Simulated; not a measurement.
Runs of the program on TaIn2S2. The cell holds a slab with vacuum, 5 atoms: a = 3.316 Å, b = 3.316 Å, c = 23.830 Å, α = 90.00°, β = 90.00°, γ = 120.00°.

| level | cutoff (eV) | gap on the mesh (eV) | largest force (eV/Å) | work function (eV) |
| --- | --- | --- | --- | --- |
| r2SCAN | 500 | none | 0.38 | (b) |
| BLYP | 420 | none | (a) | 3.15 |
| PBEsol | 420 | none | (c) | 3.57 |
| RPBE | 420 | none | 0.54 | 3.32 |
| LDA | 420 | none | 0.46 | 3.77 |

Alike in all rows: task projected density of states; potentials or basis built-in PAW; no spin polarisation; cell the (0 0 1) slab of TaInS2, cut from the database cell, not relaxed; k mesh 9 × 9 × 1; smearing fermi-dirac 0.05 eV.

**Question.** Fill in the values left out.

**Answer.** (a) 0.69; (b) 3.53; (c) 0.37.

Caveats: the PAW data sets come from PBE, with cores solved anew for the run's functional, which leaves a small shift of forces and pressure; the density of states is complete only up to the lowest level of the last band computed.

A k mesh can miss the band edges, and the runs leave out spin-orbit coupling on In, Ta.

A gap of «none» marks a metal or a gap under the smearing width.

Runs at the PBE level aren't shown here.

Run times: 5 timed runs behind this (inputs of 5 atoms) needed 7 to 16 s of wall time each (median 7.3 s), on 4 threads of Arm Neoverse V2. Launch command: `dft run input.yaml --threads 4 --pin off --max-ram 11264MiB --backend cpu --events-out ev --progress --plain --runs-dir out`. The hosts were shared, so the times are rough. The program was a development build.
